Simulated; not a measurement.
Runs of the program on NbRh. The structure is tetragonal, space group P4/mmm (No. 123). The conventional cell has a = 2.842 Å, b = 2.842 Å, c = 3.809 Å, α = 90.00°, β = 90.00°, γ = 90.00°. Around Rh (site symmetry 4/mmm) lie 8 Nb at 2.77 Å and 4 Rh at 2.84 Å. Nb (site symmetry 4/mmm) has 8 Rh at 2.77 Å and 4 Nb at 2.84 Å as nearest neighbours.

```tsv
task	level	cell	cutoff (eV)	points for each segment of the path	gap on the mesh (eV)	pressure (GPa)	relaxed volume (Å³/atom)
band structure	HSEsol	as given	420	4	none	(b)	-
relaxation of cell and atoms	HF	relaxed	420	-	none	0.0	(a)
single point	r2SCAN0	as given	500	-	none	-0.6	-
single point	r2SCAN50	as given	500	-	none	-5.6	-
relaxation of cell and atoms	HSE03	relaxed	420	-	none	0.0	15.49
```

Alike in all rows: potentials or basis built-in PAW; no spin polarisation; k mesh 5 × 5 × 4; smearing fermi-dirac 0.05 eV; the mesh is coarse, so values aren't converged.

Problem. Estimate the missing entries.

Solution. (a) 16.00; (b) -4.1.

Caveats: all runs use coarse meshes; the PAW data sets come from PBE, with cores solved anew for the run's functional, which leaves a small shift of forces and pressure; the thresholds are loose for stress (some runs); the plane-wave basis is chosen anew once the cell has moved, so the energies of steps on either side of that aren't comparable (some runs).

A k mesh can miss the band edges, and the runs leave out spin-orbit coupling on Nb, Rh.

A gap of «none» marks a metal or a gap under the smearing width.

Cost: 5 timed runs behind this (inputs of 2 atoms) took 28 s to 1.7 min of wall time each (median 33 s), on 2 threads of various AMD EPYC, Arm Neoverse and Intel Xeon processors, plus one NVIDIA H100 GPU for 3 of the runs. For example: HSEsol band structure, 28 s on one NVIDIA H100 GPU, with 2 threads; HF cell relaxation, 1.7 min on 2 threads. Each time covers all that its run computed. The hosts were shared, and the program was a development build.
